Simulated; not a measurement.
Li8ZrO6 (R-3) from a database structure, relaxed with r2SCAN. The symmetry is R-3 (No. 148, trigonal); a = 5.457 Å, c = 15.421 Å in the conventional setting, 8.84 Å³ an atom. Li is surrounded by 4 O at 1.88–2.00 Å; Li is surrounded by 6 O at 2.13–2.40 Å; Zr is surrounded by 6 O at 2.12 Å; O is surrounded by 6 Li at 1.88–2.40 Å and 1 Zr at 2.12 Å.

```
Li Zr O
1.0
     2.72833    1.57520    5.14040
    -2.72833    1.57520    5.14040
     0.00000   -3.15040    5.14040
Li Zr O
8 1 6
Direct
  0.10388 0.76631 0.49543
  0.50457 0.89612 0.23369
  0.23369 0.50457 0.89612
  0.34470 0.34470 0.34470
  0.65530 0.65530 0.65530
  0.76631 0.49543 0.10388
  0.49543 0.10388 0.76631
  0.89612 0.23369 0.50457
  0.00000 0.00000 0.00000
  0.23576 0.90732 0.61186
  0.38814 0.76424 0.09268
  0.09268 0.38814 0.76424
  0.90732 0.61186 0.23576
  0.61186 0.23576 0.90732
  0.76424 0.09268 0.38814
```

3 runs of a PAW code on this cell differ in the functional (and in the settings that go with it). Levels are in eV from each run's valence top; v1 is the last filled band, c1 the first empty one.

Run A, mean stress -0.9 GPa (compression positive):

| point | v2 | v1 | c1 | c2 |
| --- | --- | --- | --- | --- |
| Γ | -0.06 | 0.00 | 8.02 | 8.02 |
| T | -0.24 | -0.24 | 8.16 | 8.16 |
| H₂ | -0.38 | -0.28 | 7.48 | 7.69 |
| L | -0.44 | -0.29 | 7.51 | 7.86 |

Run B, mean stress 0.0 GPa (compression positive):

| point | v2 | v1 | c1 | c2 |
| --- | --- | --- | --- | --- |
| Γ | -0.05 | 0.00 | 6.07 | 6.07 |
| T | -0.21 | -0.21 | 6.18 | 6.18 |
| H₂ | -0.36 | -0.25 | 5.62 | 5.78 |
| L | -0.39 | -0.27 | 5.62 | 5.92 |

Run C, mean stress -1.0 GPa (compression positive):

| point | v2 | v1 | c1 | c2 |
| --- | --- | --- | --- | --- |
| Γ | -0.06 | 0.00 | 7.25 | 7.25 |
| T | -0.24 | -0.24 | 7.38 | 7.38 |
| H₂ | -0.37 | -0.27 | 6.72 | 6.92 |
| L | -0.43 | -0.29 | 6.74 | 7.08 |

Problem. Match the runs to r2SCAN, HSE06, PBE0.

Solution. A is PBE0, B is r2SCAN, C is HSE06. In order of the gap: r2SCAN 5.56, HSE06 6.65, PBE0 7.42 eV. The stress vanishes for r2SCAN, which relaxed the cell.

No spin polarisation and no zero-point or thermal motion.

The program warns that its thresholds are loose for a hybrid's stress.

The meshes of the hybrids are coarse, so their gaps aren't converged to the digits shown.

Wall times with 15 atoms in the input: r2SCAN single point, 5.9 s; PBE band structure, 15 s; PBE relaxation, 23 s; r2SCAN relaxation, 39 s; HSE06 single point, 73 s; PBE0 single point, 91 s. They ran on one NVIDIA H100 GPU, with 2 threads of AMD EPYC 7R13 (Zen 3). Each time covers all that its run computed. The hosts were shared, so the times are rough. The program was a development build.
